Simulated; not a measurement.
The system is ThSi2.

```xyz
3
Lattice="3.9850 0.0000 0.0000 -1.9925 3.4511 0.0000 0.0000 0.0000 4.2200" Properties=species:S:1:pos:R:3 pbc="T T T"
Th    0.0000    0.0000    0.0000
Si    1.9925    1.1504    2.1100
Si    0.0000    2.3007    2.1100
```

| Item | Value |
| --- | --- |
| Program | unnamed code |
| Task | relaxation of cell and atoms |
| Functional | PBE |
| Potentials or basis | all-electron LAPW, scalar-relativistic |
| Basis error allowed | 0.002 eV/atom |
| k mesh | 6 × 6 × 5 |
| Occupations | fermi-dirac, width 0.05 eV |
| Spin | no spin polarisation |

At the start: volume 19.35 Å³/atom.

Task: How do energy, volume and symmetry change on relaxing?

Result: Over 6 steps the energy falls by 41.5 meV/atom and the volume is 20.47 Å³/atom (+5.8 %); space group P6/mmm (No. 191, to 0.05 Å).

Step by step:
| step | energy change (eV) | largest force (eV/Å) | volume (Å³) |
| --- | --- | --- | --- |
| 1 | 0.0000 | 0.0000 | 58.04 |
| 2 | -0.0885 | 0.0000 | 61.79 |
| 3 | -0.1235 | 0.0000 | 61.27 |
| 4 | -0.1245 | 0.0000 | 61.34 |
| 5 | -0.1245 | 0.0000 | 61.40 |
| 6 | -0.1246 | 0.0000 | 61.40 |

Final structure:
```cif
data_structure
_symmetry_space_group_name_H-M 'P 1'
_symmetry_Int_Tables_number 1
_cell_length_a 4.1519
_cell_length_b 4.1519
_cell_length_c 4.1129
_cell_angle_alpha 90.000
_cell_angle_beta 90.000
_cell_angle_gamma 120.000
_cell_volume 61.40
loop_
_atom_site_label
_atom_site_type_symbol
_atom_site_fract_x
_atom_site_fract_y
_atom_site_fract_z
_atom_site_occupancy
Th1 Th 0.00000 0.00000 0.00000 1
Si1 Si 0.66667 0.33333 0.50000 1
Si2 Si 0.33333 0.66667 0.50000 1
```

Caveat: the k mesh is thin for a metal, which can move the energy by tens of meV per atom.

Run time: the PBE cell relaxation behind this (3 atoms in its input) took 14 s on 4 threads of Intel Xeon Platinum 8375C (Ice Lake), with a peak memory of 0.37 GiB. Launch command: `dft run input.yaml --threads 4 --pin off --max-ram 12288MiB --backend cpu --events-out ev --progress --plain --runs-dir out`. The host was shared, and the program was a development build.
